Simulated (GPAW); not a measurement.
# ZnS (Wurtzite-2H) (P6_3mc) in GPAW: notebook, part 2 of 2

GPAW 26.7.0. The steps go on from the part before.

### Step 4. Equation of state, BEEF-vdW

run.py reads:

```python
from ase.eos import EquationOfState
from ase.io import Trajectory, read
from ase.units import GPa
from gpaw import GPAW, PW

atoms = read('POSCAR')

traj = Trajectory('eos.traj', 'w')
volumes, energies = [], []
for x in [0.94, 0.96, 0.98, 1.0, 1.02, 1.04, 1.06]:
    a = atoms.copy()
    a.set_cell(atoms.cell * x**(1 / 3), scale_atoms=True)
    calc = GPAW(mode=PW(600),
                xc={'name': 'BEEF-vdW', 'backend': 'libvdwxc'},
                kpts={'size': (6, 6, 3), 'gamma': True},
                occupations={'name': 'fermi-dirac', 'width': 0.05},
                nbands=31,
                convergence={'density': 1e-05, 'energy': 1e-05},
                maxiter=150,
                txt=f'eos-{x:.2f}.txt')
    a.calc = calc
    energies.append(a.get_potential_energy(force_consistent=True))
    volumes.append(a.get_volume())
    calc.write(f'eos-{x:.2f}.gpw')
    traj.write(a)
    print(f'{x:.2f} {volumes[-1]:10.4f} A^3 {energies[-1]:14.6f} eV', flush=True)

v0, e0, B = EquationOfState(volumes, energies, eos='birchmurnaghan').fit()
print(f'V0 = {v0:.4f} A^3, E0 = {e0:.6f} eV, B0 = {B / GPa:.2f} GPa')
```

POSCAR reads:

```
ZnS
1.0
    3.8110000000      0.0000000000      0.0000000000
   -1.9055000000      3.3004228138      0.0000000000
    0.0000000000      0.0000000000      6.2340000000
Zn S
2 2
Direct
    0.6666666667      0.3333333333      0.5000000000
    0.3333333333      0.6666666667      0.0000000000
    0.6666666667      0.3333333333      0.8850000000
    0.3333333333      0.6666666667      0.3850000000
```

Potentials or basis: GPAW PAW data sets (gpaw-data 1.2.1), pw.

On the command line:

```console
$ OMP_NUM_THREADS=1 python run.py
```

Run time: 3.1 min. Hardware: 1 thread of Arm Neoverse V2, shared host; peak memory 0.33 GiB.

Results (log left out):

```
Equilibrium volume                        : 20.91 Å³/atom (rough: see the caveat)
Bulk modulus at fixed shape and positions : 64 GPa (rough)
```

Energy against volume, from the lowest point:
```csv
volume (Å³/atom),energy (meV/atom)
18.427,74.73
18.819,50.83
19.211,32.19
19.603,18.26
19.995,8.51
20.387,2.52
20.779,0.00
```

Caveat: the minimum lies near or beyond the end of the volumes run; the cell was scaled at fixed shape and fractional positions, which overstates the stiffness of a crystal with free parameters, most of all of layers and chains; the PAW data sets were made with another functional, which shifts forces and pressure a little.

### Step 5. Band structure, PBE

run.py reads:

```python
from ase import Atoms
from ase.dft.bandgap import bandgap
from ase.io import write
from ase.units import GPa
from gpaw import GPAW, PW, setup_paths

setup_paths.insert(0, '.')

atoms = Atoms(['Zn', 'Zn', 'S', 'S'],
              cell=[[3.811, 0.0, 0.0],
                    [-1.9055, 3.3004228138, 0.0],
                    [0.0, 0.0, 6.234]],
              scaled_positions=[[0.6666666667, 0.3333333333, 0.5],
                                [0.3333333333, 0.6666666667, 0.0],
                                [0.6666666667, 0.3333333333, 0.885],
                                [0.3333333333, 0.6666666667, 0.385]],
              pbc=True)

calc = GPAW(mode=PW(1100),
            xc='PBE',
            kpts={'size': (6, 6, 3), 'gamma': True},
            occupations={'name': 'fermi-dirac', 'width': 0.05},
            setups='sg15',
            nbands=-13,
            convergence={'density': 1e-05, 'energy': 1e-05},
            maxiter=150,
            txt='gpaw.txt')
atoms.calc = calc
energy = atoms.get_potential_energy()
forces = atoms.get_forces()
stress = atoms.get_stress()
calc.write('gs.gpw')
write('result.traj', atoms)
print(f'Energy: {energy:.6f} eV')
print('Forces (eV/A):')
print(forces.round(4))
print('Stress (GPa):', (stress / GPa).round(3))
print('Fermi level:', round(calc.get_fermi_level(), 4), 'eV')
print(f'Gap: {bandgap(calc)[0]:.4f} eV, direct: {bandgap(calc, direct=True)[0]:.4f} eV')

path = atoms.cell.bandpath('GMKGALHA,LM,KH', npoints=100, eps=1e-4)
bs_calc = calc.fixed_density(kpts=path, symmetry='off', nbands=-26,
                             convergence={'bands': 'CBM+6.0', 'eigenstates': 1e-6}, txt='bands.txt')
bs = bs_calc.band_structure()
bs.write('bs.json')
print(f'Gap on the path: {bandgap(bs_calc)[0]:.4f} eV')
```

Potentials or basis: SG15 ONCV 1.2, pw.

On the command line:

```console
$ OMP_NUM_THREADS=1 python run.py
```

Run time: 6.9 min. Hardware: 1 thread of Arm Neoverse V2, shared host; peak memory 1 GiB.

The run converged. Its results:

- Free energy: -11453.4594 eV
- Pressure: 2.5 GPa
- Largest force: 0.332 eV/Å
- Band gap on the k mesh: 2.25 eV, direct
- Band gap along the path: 2.25 eV, direct

Forces on the atoms (eV/Å):
```
Zn   0.000  0.000  0.332
Zn   0.000  0.000  0.331
S    0.000  0.000 -0.325
S    0.000  0.000 -0.324
```

Stress tensor (GPa, compression positive):
```
3.20 0.00 0.00
0.00 3.20 0.00
0.00 0.00 1.10
```

Levels at the corners of the path, in eV from the valence-band top:
| point | band 23 | band 24 | band 25 | band 26 | band 27 | band 28 | band 29 | band 30 |
| --- | --- | --- | --- | --- | --- | --- | --- | --- |
| Γ | -0.86 | -0.01 | -0.01 | 0.00 | 2.25 | 3.01 | 6.32 | 6.32 |
| M | -3.15 | -2.25 | -1.56 | -0.98 | 3.63 | 4.28 | 5.19 | 7.16 |
| K | -3.87 | -2.21 | -2.21 | -2.21 | 4.49 | 5.93 | 5.93 | 7.90 |
| Γ | -0.86 | -0.01 | -0.01 | 0.00 | 2.25 | 3.01 | 6.32 | 6.32 |
| A | -0.45 | -0.45 | -0.45 | -0.45 | 3.52 | 3.52 | 6.75 | 6.75 |
| L | -1.66 | -1.66 | -1.53 | -1.53 | 3.63 | 3.63 | 5.17 | 5.17 |
| H | -3.11 | -3.11 | -1.25 | -1.25 | 4.55 | 4.55 | 6.50 | 6.50 |
| A | -0.45 | -0.45 | -0.45 | -0.45 | 3.52 | 3.52 | 6.75 | 6.75 |
| L | -1.66 | -1.66 | -1.53 | -1.53 | 3.63 | 3.63 | 5.17 | 5.17 |
| M | -3.15 | -2.25 | -1.56 | -0.98 | 3.63 | 4.28 | 5.19 | 7.16 |
| K | -3.87 | -2.21 | -2.21 | -2.21 | 4.49 | 5.93 | 5.93 | 7.90 |
| H | -3.11 | -3.11 | -1.25 | -1.25 | 4.55 | 4.55 | 6.50 | 6.50 |

### Step 6. Band structure, PBE

run.py reads:

```python
from ase.dft.bandgap import bandgap
from ase.io import read, write
from gpaw import GPAW

atoms = read('ZnS.cif')

calc = GPAW(mode='fd',
            h=0.16,
            xc='PBE',
            kpts={'size': (6, 6, 3), 'gamma': True},
            occupations={'name': 'fermi-dirac', 'width': 0.05},
            nbands=31,
            convergence={'density': 1e-05, 'energy': 1e-05},
            maxiter=150,
            txt='gpaw.txt')
atoms.calc = calc
energy = atoms.get_potential_energy()
forces = atoms.get_forces()
calc.write('gs.gpw')
write('result.traj', atoms)
print(f'Energy: {energy:.6f} eV')
print('Forces (eV/A):')
print(forces.round(4))
print('Fermi level:', round(calc.get_fermi_level(), 4), 'eV')
print(f'Gap: {bandgap(calc)[0]:.4f} eV, direct: {bandgap(calc, direct=True)[0]:.4f} eV')

path = atoms.cell.bandpath('GMKGALHA,LM,KH', npoints=60, eps=1e-4)
bs_calc = calc.fixed_density(kpts=path, symmetry='off', nbands=48,
                             convergence={'bands': 'CBM+6.0', 'eigenstates': 1e-6}, txt='bands.txt')
bs = bs_calc.band_structure()
bs.write('bs.json')
print(f'Gap on the path: {bandgap(bs_calc)[0]:.4f} eV')
```

ZnS.cif reads:

```cif
data_ZnS
_cell_length_a 3.81100000
_cell_length_b 3.81100000
_cell_length_c 6.23400000
_cell_angle_alpha 90.00000000
_cell_angle_beta 90.00000000
_cell_angle_gamma 120.00000000
_space_group_name_H-M_alt 'P1'
_space_group_name_Hall 'P 1'
_space_group_IT_number 1
loop_
_space_group_symop_operation_xyz
'x,y,z'
loop_
_atom_site_label
_atom_site_type_symbol
_atom_site_symmetry_multiplicity
_atom_site_Wyckoff_symbol
_atom_site_fract_x
_atom_site_fract_y
_atom_site_fract_z
_atom_site_occupancy
Zn1 Zn 1 a 0.6666666667 0.3333333333 0.5000000000 1
Zn2 Zn 1 a 0.3333333333 0.6666666667 0.0000000000 1
S1 S 1 a 0.6666666667 0.3333333333 0.8850000000 1
S2 S 1 a 0.3333333333 0.6666666667 0.3850000000 1
```

Potentials or basis: GPAW PAW data sets (gpaw-data 1.2.1), fd.

On the command line:

```console
$ OMP_NUM_THREADS=1 python run.py
```

It took 7.5 min on 1 thread of Intel Xeon 6975P-C (Granite Rapids), shared host; peak memory 1.4 GiB.

Results (log left out):

| Property | Result |
| --- | --- |
| Free energy | -13.7899 eV |
| Largest force | 0.331 eV/Å |
| Band gap on the k mesh | 2.24 eV, direct |
| Band gap along the path | 2.24 eV, direct |

Forces on the atoms (eV/Å):
```
Zn   0.000  0.000  0.331
Zn   0.000  0.000  0.331
S    0.000  0.000 -0.320
S    0.000  0.000 -0.320
```

Levels at the corners of the path, in eV from the valence-band top:
```csv
point,band 15,band 16,band 17,band 18,band 19,band 20,band 21,band 22
Γ,-0.86,-0.01,-0.01,0.00,2.24,2.99,6.27,6.27
M,-3.15,-2.25,-1.56,-0.98,3.61,4.26,5.17,7.10
K,-3.87,-2.21,-2.21,-2.21,4.46,5.91,5.91,7.88
Γ,-0.86,-0.01,-0.01,0.00,2.24,2.99,6.27,6.27
A,-0.45,-0.45,-0.45,-0.45,3.50,3.50,6.70,6.70
L,-1.66,-1.66,-1.53,-1.53,3.61,3.61,5.13,5.13
H,-3.11,-3.11,-1.25,-1.25,4.53,4.53,6.47,6.47
A,-0.45,-0.45,-0.45,-0.45,3.50,3.50,6.70,6.70
L,-1.66,-1.66,-1.53,-1.53,3.61,3.61,5.13,5.13
M,-3.15,-2.25,-1.56,-0.98,3.61,4.26,5.17,7.10
K,-3.87,-2.21,-2.21,-2.21,4.46,5.91,5.91,7.88
H,-3.11,-3.11,-1.25,-1.25,4.53,4.53,6.47,6.47
```

Caveat: the real-space grid adds noise to forces.

### Step 7. Summary

| task | level | potentials or basis | cutoff (eV) | band path | band points | data set | grid spacing | gap on the mesh (eV) | pressure (GPa) | largest force (eV/Å) |
| --- | --- | --- | --- | --- | --- | --- | --- | --- | --- | --- |
| band structure | LDA | the program's PAW data sets (release 1.2.1) made for this functional, newer versions, pw | 600 | GMKGALHA,LM,KH | 60 | S v3 | - | 1.99 | -4.2 | 0.29 |
| band structure | LDA | the program's PAW data sets (release 1.2.1) made for this functional, pw | 600 | GMKGALHA,LM,KH | 100 | - | - | 1.99 | -4.3 | 0.29 |
| equation of state | BEEF-vdW | GPAW PAW data sets (gpaw-data 1.2.1), pw | 600 | - | - | - | - | - | - | - |
| band structure | PBE | SG15 ONCV 1.2, pw | 1100 | GMKGALHA,LM,KH | 100 | - | - | 2.25 | 2.5 | 0.33 |
| band structure | PBE | GPAW PAW data sets (gpaw-data 1.2.1), fd | - | GMKGALHA,LM,KH | 60 | - | 0.16 Å | 2.24 | - | 0.33 |

Alike in all rows: no spin polarisation; cell as given; k mesh 6 × 6 × 3; smearing fermi-dirac 0.05 eV.

Caveats: the minimum lies near or beyond the end of the volumes run (some runs); the cell was scaled at fixed shape and fractional positions, which overstates the stiffness of a crystal with free parameters, most of all of layers and chains (some runs); the PAW data sets were made with another functional, which shifts forces and pressure a little (some runs); the real-space grid adds noise to forces (some runs).

Total energies depend on the potentials used, so only differences within one code and one set of settings carry meaning.

### Step 8. Comparison with measurements

Step 2. Against the measured gap of ZnS, 3.911 eV (direct; 4 K; a printed reference work, monograph), the calculated 1.99 eV is off by -1.92 eV. The value is that of LDA, without temperature or zero-point motion. Semilocal functionals fall short of measured gaps as a rule.

Step 3. Against the measured gap of ZnS, 3.911 eV (direct; 4 K; a printed reference work, monograph), the calculated 1.99 eV is off by -1.92 eV. The value is that of LDA, without temperature or zero-point motion. Semilocal functionals fall short of measured gaps as a rule.

Step 5. Against the measured gap of ZnS, 3.911 eV (direct; 4 K; a printed reference work, monograph), the calculated 2.25 eV is off by -1.67 eV. The value is that of PBE, without temperature or zero-point motion. Semilocal functionals fall short of measured gaps as a rule.

Step 6. Against the measured gap of ZnS, 3.911 eV (direct; 4 K; a printed reference work, monograph), the calculated 2.24 eV is off by -1.67 eV. The value is that of PBE, without temperature or zero-point motion. Semilocal functionals fall short of measured gaps as a rule.
